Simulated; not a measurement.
# Nb2O5 (C2/m): relaxation of cell and atoms with revPBE

Aim: the relaxation of cell and atoms of Nb2O5 with revPBE.

All numbers are computed with an electronic-structure code; they aren't measurements. Logs are shortened: lines on timing, memory, paths and dates and some standing lists are left out, and cuts for length are marked.

## 1. The crystal as given

It takes space group C2/m (No. 12, monoclinic). The conventional cell has a = 13.007 Å, b = 3.859 Å, c = 4.019 Å, α = 90.00°, β = 90.84°, γ = 90.00°. Around Nb (site symmetry m) lie 4 O at 1.80 to 2.01 Å. O (site symmetry m) has 3 Nb at 2.01 to 2.21 Å as nearest neighbours. O (site symmetry 2/m) has 2 Nb at 1.92 Å as nearest neighbours. Around O (site symmetry m) lie 1 Nb at 1.80 Å.

The cell comes from a database or a generator and needn't be the stable form of this composition.

## 2. Relaxation of cell and atoms, revPBE

The input, input.yaml:

```yaml
crystal:
  lattice:
    - [6.50374274, -1.9294121456, 0.0]
    - [6.50374274, 1.9294121456, 0.0]
    - [-0.0588419204, 0.0, 4.0181868313]
  atoms:
    - { symbol: Nb, position: [0.14652102, 0.14652102, 0.06806072] }
    - { symbol: Nb, position: [0.85347898, 0.85347898, 0.93193928] }
    - { symbol: O, position: [0.31489838, 0.31489838, 0.99456797] }
    - { symbol: O, position: [0.68510162, 0.68510162, 0.00543203] }
    - { symbol: O, position: [0.0, 0.0, 0.0] }
    - { symbol: O, position: [0.149038, 0.149038, 0.51562655] }
    - { symbol: O, position: [0.850962, 0.850962, 0.48437345] }
hamiltonian:
  xc: revpbe
  pseudopotentials: { kind: paw }
kpoints:
  mp_grid: { grid: [5, 5, 5] }
scf:
  occupations: { method: fermi_dirac, width: 0.05 }
output:
  forces: true
  stress: true
  eigenvalues: true
relax:
  f_tol: 0.01
  max_steps: 40
  cell: { stress_tol: 0.05 }
```

Potentials or basis: built-in PAW.

Run with:

```console
$ dft run input.yaml --threads 4 --pin off --max-ram 11264MiB --backend cpu --events-out ev --progress --plain --runs-dir out
```

The log of the run:

```text
Warning: RAYON_NUM_THREADS=4 ignored (pool sized by the plan → 4); use --threads N
Engine: dft, aarch64-unknown-linux-gnu
Pseudopotentials: kind: paw
Pseudopotential: Nb, paw, valence charge 13, recommended cutoff 420 eV (normal), Nb.paw
Pseudopotential: O, paw, valence charge 6, recommended cutoff 420 eV (normal), O.paw
Functional definition: revPBE
  parameter kappa = 1.245
  parameter beta = 0.06672455060314922
  exchange = pbe_x(kappa = kappa, mu = beta*pi^2/3)
  correlation = pbe_c(beta = beta)
Crystal: 7 atoms, lattice volume = 100.844 Å³
Basis set: ecut = 420 eV, 1981 PW (Γ), exchange–correlation on 96×96×54 points (8 copies of the dense FFT grid, shifted against one another)
Bands: 35, of which v1, the nominal top of the filled ones, is band 28 counted from 1 (27 counted from 0)
Symmetry: 4 space group operations
Space group: C2/m (ITA 12), of the structure as read, at distance tolerance 4.7e-5 Å
k-points: 39 of 125
Non-local potential: Nb, projectors of the file, l = 0: 3, l = 1: 2, l = 2: 2, l = 3: 1
Non-local potential: O, projectors of the file, l = 0: 2, l = 1: 2, l = 2: 1
PAW form: soft (Blöchl's): semilocal exchange-correlation on the pseudo side does not see the compensation charge
PAW frozen core: Nb, regenerated for the run's functional, and the local potential with it (the file was generated under x = pbe(κ = 0.804, μ = 0.2195149727645171), c = pbe(β = 0.06672455060314922))
PAW frozen core: O, regenerated for the run's functional, and the local potential with it (the file was generated under x = pbe(κ = 0.804, μ = 0.2195149727645171), c = pbe(β = 0.06672455060314922))
PAW one-centre angular grid: Nb, 590 points (default); XC on 64 Gauss nodes
PAW one-centre angular grid: O, 110 points (default); XC on 64 Gauss nodes
Initial density: superposition of atomic densities (neutral atoms: chi_scale 0, normalization atom), corrected by the library's trained network
Initial wavefunctions: pseudopotential atomic-orbital guess
Functional: x = revpbe(κ = 1.245, μ = 0.2195149727645171), c = pbe(β = 0.06672455060314922)
SCF iter   1: F=—  HF=-11964.262080 eV  |F-HF|=—  |Δ(HF+E_count)|=         —  Δρ=4.44e-3  dr2=1.36e-2  ethr=1.77e-3  ⟨swp⟩=6.3  Hψ=5515  notcnv=0
preconditioner: auto → Resta (q_TF=auto, 2.474 Å⁻¹)  ε∞=6.0  [insulator: Δε(μ)=2.333 eV  Ē_g=10.501 eV  σ=0.050 eV  W_gap=1.00  n_scr=28 (ndim 8)  ℏωp=23.4 eV  f_vac=0.167  D(μ)=0.00/eV (n_scr^D=0)  ε∞_Penn≈6.0]
[... 120 lines left out ...]
basis re-selected at this cell: Δ(F+E_penalty+E_count) = -5.783e-4 eV, ΔP = +0.004 GPa vs the last step (what re-selecting the basis moved, of the pressure what is left beyond the Pulay correction that the steps carried, after the strain that the cell walked since its last selection, with what the two solves' SCF thresholds leave and, on support functions, any second-order correction that the steps lacked; it is no measure of the basis error at this ecutwfc). This SCF's stress stands 2.50e-2 GPa from its target on what of the cell is left free (relax.cell.stress_tol is 5.00e-2 GPa) and its largest allowed force component is 7.70e-3 eV/Å (relax.f_tol is 1.00e-2 eV/Å): within both
SCF converged after 7 iterations
Free energy (F): -11964.296323 eV
Harris-Foulkes:  -11964.296323 eV  (|F-HF|=1.36e-10)
Internal energy: -11964.296323 eV  (E = F + TS)
E sigma→0 (E₀):  -11964.296323 eV
Fermi energy:    7.054908 eV
--- Per-component energies (eV) ---
  E_band       = -505.688021
  E_kinetic    = 1659.108021
  E_local      = -4799.605781  (includes V_loc(G=0)·N_el)
  E_nonlocal   = 465.128945
  E_hartree    = 1724.916474
  E_xc         = -720.053401
  E_vxc        = -894.226286  (∫ρ·V_xc dr)
  E_paw        = -6947.856697  (= ΣΔE_a)
  E_vpaw       = -385.938066  (= ΣTr[D̂ρ^β])
  E_aug_tail   = 0.012132  (compensation charges beyond the density's cutoff)
  E_ewald      = -3345.744864
  E_core_change = -0.201152  (= ΣΔE_core)
  E_smearing   = -0.000000  (= −TS)
  E_closure    = 0.000000  (closes the sum)
  Σ components = -11964.296323   (vs F -11964.296323, Δ=0.00e0)
--- Forces (eV/Å), atoms counted from 1 ---
  atom   1  Nb    -0.00171911     0.00000000     0.00769783
  atom   2  Nb     0.00171911     0.00000000    -0.00769783
  atom   3  O     -0.00021095     0.00000000     0.00025371
  atom   4  O      0.00021095     0.00000000    -0.00025371
  atom   5  O      0.00000000     0.00000000     0.00000000
  atom   6  O     -0.00056531     0.00000000    -0.00648000
  atom   7  O      0.00056531     0.00000000     0.00648000
  max |Σ_I F_I| component: 1.73e-18 eV/Å
--- Stress (GPa, compression-positive) ---
        0.005406       0.000000      -0.011353
        0.000000       0.025011       0.000000
       -0.011353       0.000000      -0.013975
  P = ⅓ Tr σ = 0.0055 GPa (0.055 kbar)
--- Band table (eV; the first three rows and the last of 39) ---
  k-point 0: bands = ["-48.9178", "-48.8987", "-25.2501", "-25.1490", "-25.1407", "-25.0180", "-24.9599", "-24.9573", "-11.7997", "-11.2310", "-10.6184", "-10.4638", "-10.4135", "1.4954", "1.5280", "1.5727", "3.1576", "3.1724", "3.6191", "3.8839", "3.8881", "4.1468", "4.3397", "4.4331", "4.5734", "4.7169", "4.9469", "4.9961", "8.4861", "8.9721", "9.2144", "10.3488", "10.5414", "11.0563", "11.4200"]
  k-point 1: bands = ["-48.9174", "-48.8982", "-25.2492", "-25.1814", "-25.1706", "-25.0168", "-24.9593", "-24.9563", "-11.7710", "-11.2221", "-10.6079", "-10.2240", "-10.1409", "1.4269", "1.5021", "1.5435", "2.4648", "2.7837", "3.1490", "3.2991", "3.6750", "3.9338", "4.1765", "4.3087", "4.5344", "4.6302", "4.6719", "5.1590", "8.8720", "9.4784", "9.7507", "10.6081", "10.7190", "11.0871", "11.9679"]
  k-point 2: bands = ["-48.9166", "-48.8975", "-25.2499", "-25.2329", "-25.2165", "-25.0149", "-24.9583", "-24.9546", "-11.7358", "-11.2110", "-10.6002", "-9.7683", "-9.6537", "0.9926", "1.4373", "1.4558", "1.6388", "1.7505", "2.1877", "3.0030", "3.3921", "3.8566", "3.8908", "3.9993", "4.3106", "4.6615", "4.7481", "5.5900", "9.3104", "10.2277", "10.5577", "11.1484", "11.2053", "11.2265", "12.4487"]
  k-point 38: bands = ["-48.9118", "-48.8998", "-25.2347", "-25.2313", "-25.1389", "-25.1155", "-25.0309", "-24.9804", "-11.3331", "-11.0525", "-10.6392", "-9.7372", "-9.6684", "0.7607", "0.7924", "1.3521", "1.4784", "2.1768", "2.4247", "2.5461", "3.3852", "3.4426", "3.7064", "4.0624", "4.2033", "5.1306", "5.2602", "5.6388", "8.8875", "10.0074", "10.3181", "10.6521", "10.8288", "11.3271", "11.6233"]
--- Relaxed structure (8 steps of the walk, 8 accepted, 2 SCFs on fresh bases) ---
  F+E_penalty+E_count = -11964.29632292 eV   max|allowed force component| = 7.698e-3 eV/Å   (the final SCF, on the basis selected at the relaxed cell)
  cell:  # Å, volume = 102.6928 Å³
    - [6.506591705716514, -1.9288149660984255, 0.012671820747311342]
    - [6.506591705716514, 1.9288149660984255, 0.012671820747311342]
    - [-0.05103870513298175, 0.0, 4.091241675162686]
  atoms:
    - { symbol: Nb, position: [0.1460066345134168, 0.1460066345134168, 0.07166750278313264] }
    - { symbol: Nb, position: [0.8539933654865833, 0.8539933654865833, 0.9283324972168674] }
    - { symbol: O, position: [0.3154812416633924, 0.3154812416633924, 0.9962077016532602] }
    - { symbol: O, position: [0.6845187583366076, 0.6845187583366076, 0.0037922983467395697] }
    - { symbol: O, position: [9.944454251021732e-21, 9.944454251021732e-21, 9.25109943226863e-20] }
    - { symbol: O, position: [0.1469774119509312, 0.1469774119509312, 0.5041242720003973] }
    - { symbol: O, position: [0.8530225880490688, 0.8530225880490688, 0.4958757279996027] }
```

Wall time 21 s (4 threads of Arm Neoverse V2, shared host); peak memory 0.49 GiB.

What came out:

```yaml
Free_energy: -11964.2963 eV
Relaxed_volume: 14.67 Å³/atom
Relaxed_cell: a = 6.786 Å, b = 6.786 Å, c = 4.092 Å, α = 90.58°, β = 90.58°, γ = 33.02°
Space_group_after_relaxing_to_0.05_Å: C2/m (No. 12)
Energy_gained_by_relaxing: 4.6 meV/atom
Ionic_steps: 10
Pressure_after_relaxing: 0.0 GPa
Largest_force_after_relaxing: 0.008 eV/Å
Band_gap_on_the_k_mesh: 2.60 eV, indirect (least direct gap 3.05 eV)
```

Forces on the atoms (eV/Å):
```
Nb  -0.002  0.000  0.008
Nb   0.002  0.000 -0.008
O    0.000  0.000  0.000
O    0.000  0.000  0.000
O    0.000  0.000  0.000
O   -0.001  0.000 -0.006
O    0.001  0.000  0.006
```

The path:
```
step  energy change (eV)  largest force (eV/Å)  volume (Å³)
   1              0.0000                0.5743       100.84
   2             -0.0152                0.3499       101.83
   3             -0.0200                0.1978       101.92
   4             -0.0242                0.0445       102.55
   5             -0.0254                0.0452       102.44
   6             -0.0253                0.0037       102.57
   7             -0.0253                0.0019       102.55
   8             -0.0317                0.0018       102.55
   9             -0.0313                0.0079       102.69
  10             -0.0319                0.0079       102.69
```

Final structure:
```cif
data_structure
_symmetry_space_group_name_H-M 'P 1'
_symmetry_Int_Tables_number 1
_cell_length_a 6.7865
_cell_length_b 6.7865
_cell_length_c 4.0916
_cell_angle_alpha 90.578
_cell_angle_beta 90.578
_cell_angle_gamma 33.024
_cell_volume 102.69
loop_
_atom_site_label
_atom_site_type_symbol
_atom_site_fract_x
_atom_site_fract_y
_atom_site_fract_z
_atom_site_occupancy
Nb1 Nb 0.14601 0.14601 0.07167 1
Nb2 Nb 0.85399 0.85399 0.92833 1
O1 O 0.31548 0.31548 0.99621 1
O2 O 0.68452 0.68452 0.00379 1
O3 O 0.00000 0.00000 0.00000 1
O4 O 0.14698 0.14698 0.50412 1
O5 O 0.85302 0.85302 0.49588 1
```

Caveat: odd divisions of the mesh miss points on the zone boundary, where band edges often lie, so the gap on the mesh can be too wide; the plane-wave basis is chosen anew once the cell has moved, so the energies of steps on either side of that aren't comparable; the pressure holds a Pulay correction of +0.5 GPa for the finite cutoff; the PAW data sets come from PBE, with cores solved anew for the run's functional, which leaves a small shift of forces and pressure. A k mesh can miss the band edges.
